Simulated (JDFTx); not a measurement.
Runs of JDFTx 1.7.0 (patched build) on P. The cell holds a slab with vacuum, 4 atoms: a = 3.284 Å, b = 34.857 Å, c = 4.632 Å, α = 90.00°, β = 90.00°, γ = 90.00°. The slab is cut from a database's or a generator's crystal, which needn't be the stable form of the element.

```tsv
task	level	potentials or basis	cell	k mesh	cutoff (eV)	further solve for the empty bands	gap on the mesh (eV)	relaxed volume (Å³/atom)	largest force (eV/Å)
relaxation of cell and atoms	PBEsol	PseudoDojo-SR-PBEsol-0.4.1-standard with smoothed tails	relaxed	6 × 1 × 5	599	no	0.69	(a)	-
single point	LDA	PseudoDojo-SR-LDA-0.4.1-standard with smoothed tails	as given	5 × 1 × 4	653	yes	(c)	-	0.18
single point	PBEsol	PseudoDojo-SR-PBEsol-0.4.1-standard with smoothed tails	as given	6 × 1 × 5	599	yes	(b)	-	0.27
relaxation of cell and atoms	LDA	PseudoDojo-SR-LDA-0.4.1-standard with smoothed tails	relaxed	6 × 1 × 5	653	no	0.59	124.52	-
```

Alike in all rows: no spin polarisation; smearing fermi-dirac 0.05 eV.

**Question.** Fill in the values left out.

**Answer.** (a) 126.82; (b) 0.88; (c) 0.85.

Caveats: the empty levels aren't tightly converged (some runs); the plane waves are those of the starting cell, so after so large a change of volume the result is rough (some runs).

A k mesh can miss the band edges.

Not every run made on this cell is shown here.

Wall time of the runs with 4 atoms in the input: PBEsol single point, 3.2 min on one thread; LDA single point, 3.9 min on one thread; PBEsol cell relaxation, 23 min on 2 threads; LDA cell relaxation, 34 min on 2 threads. They ran on various Arm Neoverse and Intel Xeon processors. Launch command of the longest: `jdftx -c 2 -i P.in -o P.out`. This isn't a like-for-like benchmark. The hosts were shared with other jobs.
